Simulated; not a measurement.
## LiAl3Si9N14O2: Quadrupolar parameters

The cell is a Materials Project structure (computed, not necessarily an observed phase), atoms as given.

```cif
data_structure
_symmetry_space_group_name_H-M 'P 1'
_symmetry_Int_Tables_number 1
_cell_length_a 5.7119
_cell_length_b 7.8651
_cell_length_c 7.8769
_cell_angle_alpha 60.367
_cell_angle_beta 89.766
_cell_angle_gamma 89.874
_cell_volume 307.58
loop_
_atom_site_label
_atom_site_type_symbol
_atom_site_fract_x
_atom_site_fract_y
_atom_site_fract_z
_atom_site_occupancy
Li1 Li 0.27676 0.33201 0.33758 1
Al2 Al 0.54426 0.75498 0.16641 1
Al3 Al 0.84360 0.42277 0.49827 1
Al4 Al 0.33897 0.57630 0.90874 1
Si5 Si 0.85014 0.48250 0.08002 1
Si6 Si 0.54373 0.17108 0.08193 1
Si7 Si 0.83842 0.08368 0.42733 1
Si8 Si 0.05320 0.83189 0.25290 1
Si9 Si 0.34053 0.91093 0.51389 1
Si10 Si 0.53963 0.09427 0.74108 1
Si11 Si 0.03892 0.91620 0.83200 1
Si12 Si 0.33248 0.51209 0.57224 1
Si13 Si 0.05241 0.24959 0.92261 1
N14 N 0.04487 0.99624 0.00422 1
N15 N 0.79697 0.31553 0.00113 1
N16 N 0.91331 0.33219 0.32430 1
N17 N 0.54669 0.01397 0.98775 1
N18 N 0.54318 0.34575 0.59198 1
N19 N 0.56349 0.05124 0.34269 1
N20 N 0.06581 0.94999 0.39196 1
N21 N 0.28256 0.66819 0.32122 1
N22 N 0.79887 0.01486 0.67558 1
N23 N 0.29707 0.99257 0.68481 1
N24 N 0.41382 0.67043 0.65278 1
N25 N 0.07467 0.38573 0.67238 1
N26 N 0.05271 0.66330 0.95510 1
N27 N 0.29308 0.30915 0.01940 1
O28 O 0.58070 0.59587 0.05812 1
O29 O 0.80793 0.69001 0.31493 1
```

Sites (sets of like atoms) are named by element and the number of their first atom in this list.

The numbers come from a DFT calculation (PBE, plane waves and PAW, scalar-relativistic, 420 eV cutoff, Γ-centred 4×4×4 k-points, Fermi–Dirac smearing 0.02 eV).

C_Q = eQV_zz/h, which is 24.18 MHz for Q = 1 b and V_zz = 10²¹ V/m²; η = (V_xx − V_yy)/V_zz. ν_Q = 3|C_Q|/[2I(2I − 1)].

Li-7: I = 3/2, Q = -40.10 mb; ²⁷Al: I = 5/2, Q = 146.6 mb; N-14: I = 1, Q = 20.44 mb; 17O: I = 5/2, Q = -25.58 mb. Quadrupole moments are those of Pyykkö's year-2017 table.

Task: Which values are expected at the nuclei?

Result: 

| site | atoms (order as listed) | first shell | C_Q (MHz) | η | ν_Q (MHz) |
| --- | --- | --- | --- | --- | --- |
| Li | 1 | 1 N at 2.08 Å; also 8 N at 2.57–3.12 Å, 1 O at 2.76 Å | 0.206 | 0.54 | 0.103 |
| Al2 | 2 | 2 N at 1.82–1.83 Å, 2 O at 1.82–1.84 Å | -12.0 | 1.00 | 1.79 |
| Al3 | 3 | 3 N at 1.82–1.87 Å, 1 O at 1.88 Å; also 2 N at 2.81–3.05 Å | 15.5 | 0.44 | 2.32 |
| Al4 | 4 | 3 N at 1.82–1.87 Å, 1 O at 1.87 Å; also 1 N at 2.86 Å | -9.93 | 0.96 | 1.49 |
| N14 | 14 | 3 Si at 1.73–1.77 Å; also 2 Al at 3.31–3.32 Å | -2.75 | 0.12 | 4.13 |
| N15 | 15 | 3 Si at 1.74–1.76 Å; also 1 Al at 3.18 Å | -2.27 | 0.16 | 3.41 |
| N16 | 16 | 2 Si at 1.73–1.76 Å, 1 Al at 1.87 Å, 1 Li at 2.08 Å | 1.34 | 0.74 | 2.00 |
| N17 | 17 | 2 Si at 1.72–1.73 Å, 1 Al at 1.82 Å | -2.43 | 0.52 | 3.64 |
| N18 | 18 | 2 Si at 1.73 Å, 1 Al at 1.85 Å; also 1 Li at 2.57 Å | 1.23 | 0.75 | 1.84 |
| N19 | 19 | 3 Si at 1.78–1.79 Å; also 1 Li at 2.73 Å, 1 Al at 3.25 Å | -2.01 | 0.20 | 3.02 |
| N20 | 20 | 3 Si at 1.75–1.79 Å; also 1 Li at 3.07 Å | -2.49 | 0.16 | 3.74 |
| N21 | 21 | 2 Si at 1.73–1.76 Å, 1 Al at 1.83 Å; also 1 Li at 2.58 Å | -1.39 | 0.70 | 2.09 |
| N22 | 22 | 3 Si at 1.75–1.78 Å; also 1 Al at 2.81 Å | -2.24 | 0.06 | 3.36 |
| N23 | 23 | 3 Si at 1.77–1.78 Å; also 1 Li at 2.72 Å, 1 Al at 2.86 Å | -2.01 | 0.16 | 3.01 |
| N24 | 24 | 2 Si at 1.70–1.72 Å, 1 Al at 1.82 Å | -1.31 | 0.96 | 1.96 |
| N25 | 25 | 2 Si at 1.72–1.73 Å, 1 Al at 1.82 Å; also 1 Li at 3.09 Å | -1.63 | 0.60 | 2.44 |
| N26 | 26 | 2 Si at 1.72–1.73 Å, 1 Al at 1.87 Å; also 1 Li at 3.12 Å | -1.74 | 0.80 | 2.62 |
| N27 | 27 | 2 Si at 1.72–1.75 Å, 1 Al at 1.85 Å; also 1 Li at 2.60 Å | -1.51 | 0.83 | 2.26 |
| O28 | 28 | 1 Si at 1.74 Å, 2 Al at 1.84–1.87 Å; also 1 Li at 2.76 Å | 3.90 | 0.71 | 0.585 |
| O29 | 29 | 1 Si at 1.71 Å, 2 Al at 1.82–1.88 Å | 4.09 | 0.69 | 0.614 |

At N14, N15, N17, N19, N20 and N21 and others V_zz stands upright on the plane through its three neighbours (within 10°) in each case. At Li V_zz points along its bond to N (within 12°). At Al3 V_zz points along its one bond to O (within 12°).

Si has no stable isotope with a ground-state quadrupole moment in the table, so these sites are left out.

With these PAW files V_zz is typically within 2 to 3 % of all-electron values, but misses above 10 % occur on Li. Where η is near 1 the sign of V_zz means little.

The run took 1.8 min of wall time (1.8 min of CPU time) and 1.1 GiB at its peak, on 1 thread of Intel Xeon Platinum 8488C (Sapphire Rapids) (x86_64; 2 cores open to the job, memory cap 2.5 GiB, no GPU), a shared host with a load of 1.3 a core.
